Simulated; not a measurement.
**Property card for C3N4**

Method: DFT PBE+D3(BJ), scalar-relativistic, plane waves, PAW.

Cutoff 420 eV; k points 6×6×6 on the computed 7-atom cell (Γ-centred); Gaussian smearing, width 0.02 eV; no spin polarisation.

The structure is relaxed at this level of theory with its symmetry kept. Whether it is the stable form of this composition wasn't checked.

```
C N
1.0
     2.38793    1.37867    3.21736
    -2.38793    1.37867    3.21736
     0.00000   -2.75734    3.21736
C N
3 4
Direct
  0.49027 0.49027 0.01893
  0.49027 0.01893 0.49027
  0.01893 0.49027 0.49027
  0.65988 0.16998 0.16998
  0.16998 0.16998 0.65988
  0.66568 0.66568 0.66568
  0.16998 0.65988 0.16998
```

| Quantity | Value |
| --- | --- |
| Space group | R3m (No. 160) |
| Volume per atom | 9.08 Å³ |
| Kohn–Sham band gap | 1.31 eV |
| Löwdin character of the top 1 eV of the valence band | N 2p 82 %, N 2s 13 % |
| Löwdin character of the lowest 1 eV of the conduction band | C 2p 54 %, N 2p 43 % |

Cost: 1 run of about 1.9 core-minutes, on Arm Neoverse V1 (shared hosts).